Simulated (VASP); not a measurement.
# HoTe (Fm-3m) in VASP: equation of state, part 2 of 2

VASP 6.6.1. The steps go on from the part before.

**4. Equation of state, PBE, collinear spin, ferromagnetic start, 27.67 Å³/atom (volume scaled by 0.98)**

INCAR reads:

```
  PREC = Accurate
  ENCUT = 520
  EDIFF = 1E-7
  ISMEAR = -1
  SIGMA = 0.05
  LREAL = F
  LASPH = T
  NELM = 150
  ALGO = Normal
  ISIF = 2
  LWAVE = F
  LCHARG = F
  ISPIN = 2
  MAGMOM = 4 0
  LORBIT = 11
  LMAXMIX = 6
  GGA = PE
  NBANDS = 24
```

KPOINTS reads:

```
regular mesh
0
Gamma
  8 8 8
```

POSCAR reads:

```
HoTe
1.0
    0.0000000000      3.0245631426      3.0245631426
    3.0245631426      0.0000000000      3.0245631426
    3.0245631426      3.0245631426      0.0000000000
Ho Te
1 1
Direct
    0.0000000000      0.0000000000      0.0000000000
    0.5000000000      0.5000000000      0.5000000000
```

Started as:

```
$ cat potpaw_PBE.64/Ho/POTCAR potpaw_PBE.64/Te/POTCAR > POTCAR
$ mpirun -np 1 vasp_std > vasp.out
```

Run time: 58 s. Hardware: 1 thread of Intel Xeon Platinum 8559C (Emerald Rapids), shared host; peak memory 0.25 GiB.

Results (log left out):

* Free energy: -12.5728 eV
* Pressure: 6.2 GPa
* Band gap on the k mesh: none (metal or under the smearing width)
* Net moment: 3.37 μB per cell
* Site moments: Ho +3.38; Te -0.01 μB
* Valence electrons inside the program's atomic spheres: Ho 18.61; Te 3.56

Caveat: the magnetic or orbital state may not be the lowest; spin-orbit coupling is left out, which moves the levels of the heavy elements; without U or exact exchange the f levels are misplaced, which can close gaps and shift moments and volumes.

**5. Equation of state, PBE, collinear spin, ferromagnetic start, 28.80 Å³/atom (volume scaled by 1.02)**

INCAR reads:

```
  ALGO = Normal
  EDIFF = 1E-7
  ENCUT = 520
  GGA = PE
  ISIF = 2
  ISMEAR = -1
  ISPIN = 2
  LASPH = True
  LCHARG = False
  LMAXMIX = 6
  LORBIT = 11
  LREAL = False
  LWAVE = False
  MAGMOM = 4 0
  NBANDS = 24
  NELM = 150
  PREC = Accurate
  SIGMA = 0.05
```

KPOINTS reads:

```
k-points
0
Gamma
  8 8 8
```

POSCAR reads:

```
HoTe
1.0
    0.0000000000      3.0651661506      3.0651661506
    3.0651661506      0.0000000000      3.0651661506
    3.0651661506      3.0651661506      0.0000000000
Ho Te
1 1
Direct
    0.0000000000      0.0000000000      0.0000000000
    0.5000000000      0.5000000000      0.5000000000
```

Started as:

```
$ cat potpaw_PBE.64/Ho/POTCAR potpaw_PBE.64/Te/POTCAR > POTCAR
$ mpirun -np 1 vasp_std > vasp.out
```

It took 81 s on 1 thread of Intel Xeon Platinum 8559C (Emerald Rapids), shared host; peak memory 0.26 GiB.

It converged, with:

| Item | Value |
| --- | --- |
| Free energy | -12.6418 eV |
| Pressure | 3.6 GPa |
| Band gap on the k mesh | none (metal or under the smearing width) |
| Net moment | 3.37 μB per cell |
| Site moments | Ho +3.37; Te -0.01 μB |
| Valence electrons inside the program's atomic spheres | Ho 18.59; Te 3.54 |

Caveat: the magnetic or orbital state may not be the lowest; spin-orbit coupling is left out, which moves the levels of the heavy elements; without U or exact exchange the f levels are misplaced, which can close gaps and shift moments and volumes.

**6. Equation of state, PBE, collinear spin, ferromagnetic start, 29.36 Å³/atom (volume scaled by 1.04)**

INCAR reads:

```
SYSTEM = HoTe
PREC = Accurate ; ENCUT = 520
EDIFF = 1E-7 ; ISMEAR = -1
SIGMA = 0.05 ; LREAL = .False.
LASPH = .True. ; NELM = 100
ALGO = Normal ; ISIF = 2
LWAVE = .False. ; LCHARG = .False.
ISPIN = 2 ; MAGMOM = 4 0
LORBIT = 11 ; LMAXMIX = 6
GGA = PE ; NBANDS = 24
```

KPOINTS reads:

```
regular mesh
0
Gamma
  8 8 8
  0 0 0
```

POSCAR reads:

```
HoTe
1.0
    0.0000000000      3.0850703846      3.0850703846
    3.0850703846      0.0000000000      3.0850703846
    3.0850703846      3.0850703846      0.0000000000
Ho Te
1 1
Direct
    0.0000000000      0.0000000000      0.0000000000
    0.5000000000      0.5000000000      0.5000000000
```

Potentials or basis: VASP PAW PBE potentials, release 64 (Ho, Te).

Started as:

```
$ cat potpaw_PBE.64/Ho/POTCAR potpaw_PBE.64/Te/POTCAR > POTCAR
$ mpirun -np 1 vasp_std > vasp.out
```

Wall time 97 s (1 thread of Intel Xeon Platinum 8559C (Emerald Rapids), shared host); peak memory 0.25 GiB.

It converged, with:

- Free energy: -12.6634 eV
- Pressure: 2.5 GPa
- Band gap on the k mesh: none (metal or under the smearing width)
- Net moment: 3.36 μB per cell
- Site moments: Ho +3.36; Te -0.01 μB
- Valence electrons inside the program's atomic spheres: Ho 18.58; Te 3.53

Caveat: the magnetic or orbital state may not be the lowest; spin-orbit coupling is left out, which moves the levels of the heavy elements; without U or exact exchange the f levels are misplaced, which can close gaps and shift moments and volumes.

**7. Equation of state, PBE, collinear spin, ferromagnetic start, 29.93 Å³/atom (volume scaled by 1.06)**

INCAR reads:

```
ALGO = Normal
EDIFF = 1E-7
ENCUT = 520
GGA = PE
ISIF = 2
ISMEAR = -1
ISPIN = 2
LASPH = True
LCHARG = False
LMAXMIX = 6
LORBIT = 11
LREAL = False
LWAVE = False
MAGMOM = 4 0
NBANDS = 24
NELM = 150
PREC = Accurate
SIGMA = 0.05
```

KPOINTS reads:

```
k-points
0
Gamma
  8 8 8
```

POSCAR reads:

```
HoTe
1.0
    0.0000000000      3.1047210443      3.1047210443
    3.1047210443      0.0000000000      3.1047210443
    3.1047210443      3.1047210443      0.0000000000
Ho Te
1 1
Direct
    0.0000000000      0.0000000000      0.0000000000
    0.5000000000      0.5000000000      0.5000000000
```

Started as:

```
$ cat potpaw_PBE.64/Ho/POTCAR potpaw_PBE.64/Te/POTCAR > POTCAR
$ mpirun -np 1 vasp_std > vasp.out
```

Run time: 2 min. Hardware: 1 thread of Intel Xeon Platinum 8559C (Emerald Rapids), shared host; peak memory 0.28 GiB.

It converged, with:

| Property | Result |
| --- | --- |
| Free energy | -12.6775 eV |
| Pressure | 1.4 GPa |
| Band gap on the k mesh | none (metal or under the smearing width) |
| Net moment | 3.36 μB per cell |
| Site moments | Ho +3.35; Te -0.01 μB |
| Valence electrons inside the program's atomic spheres | Ho 18.58; Te 3.52 |

Caveat: the magnetic or orbital state may not be the lowest; spin-orbit coupling is left out, which moves the levels of the heavy elements; without U or exact exchange the f levels are misplaced, which can close gaps and shift moments and volumes.

**8. Equation of state, PBE, collinear spin, ferromagnetic start**

This step only gathers the single runs of the series.

Results:

* Equilibrium volume: 30.89 Å³/atom (rough: see the caveat)
* Bulk modulus: 44 GPa (rough)

Energy against volume, from the lowest point:
| volume (Å³/atom) | energy (meV/atom) |
| --- | --- |
| 26.539 | 107.22 |
| 27.104 | 76.96 |
| 27.669 | 52.33 |
| 28.233 | 32.80 |
| 28.798 | 17.84 |
| 29.363 | 7.06 |
| 29.927 | 0.00 |

Caveat: the magnetic or orbital state may not be the lowest; the minimum lies near or beyond the end of the volumes run; spin-orbit coupling is left out, which moves the levels of the heavy elements; without U or exact exchange the f levels are misplaced, which can close gaps and shift moments and volumes. The state reached can hang on the start; a lower one may exist.
